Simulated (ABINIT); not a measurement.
Runs of ABINIT 10.8.3 (patched build) on Ag2S. The structure is cubic, space group Fm-3m (No. 225). Conventional cell: a = 6.248 Å, b = 6.248 Å, c = 6.248 Å, α = 90.00°, β = 90.00°, γ = 90.00°. Ag (site symmetry -43m) has 4 S at 2.71 Å as nearest neighbours. S (site symmetry m-3m) has 8 Ag at 2.71 Å as nearest neighbours. The cell is a database's computed one.

```tsv
task	level	potentials or basis	k mesh	cutoff (eV)	fine-grid cutoff	mesh quality	gap on the mesh (eV)	pressure (GPa)
band structure	BLYP	JTH PAW PBE v2.0	7 × 7 × 7	544	1088.46 eV	not flagged	none	5.0
single point	LDA	JTH PAW LDA v2.0	4 × 4 × 4	544	1088.46 eV	coarse	none	(a)
band structure	RPBE	JTH PAW PBE v2.0	7 × 7 × 7	544	1088.46 eV	not flagged	none	2.7
single point	PBEsol	JTH PAW PBE v2.0	9 × 9 × 9	544	1088.46 eV	not flagged	none	-5.1
band structure	revPBE	JTH PAW PBE v2.0	7 × 7 × 7	544	1088.46 eV	not flagged	none	1.8
single point	LDA	JTH PAW LDA v2.0	6 × 6 × 6	544	1088.46 eV	not flagged	none	(b)
```

Alike in all rows: no spin polarisation; cell as given; smearing fermi-dirac 0.05 eV.

Fill in the values left out.

(a) -7.7; (b) -8.0.

Caveats: some runs use coarse meshes; the PAW data sets were made with another functional, which shifts forces and pressure a little (some runs).

A k mesh can miss the band edges, and the runs leave out spin-orbit coupling on Ag.

A gap of «none» marks a metal or a gap under the smearing width.

Runs at the PBE level aren't shown here.

Wall time of the runs with 3 atoms in the input: LDA single point (2 runs), 7.4 to 16 s each; PBEsol single point, 42 s; RPBE band structure, 95 s; revPBE band structure, 96 s; BLYP band structure, 2.1 min. They ran on one thread of Arm Neoverse V1 or Arm Neoverse V2. Launch command: `abinit run.abi > log 2>&1`. This isn't a like-for-like benchmark. The hosts were shared with other jobs, which can slow a run.
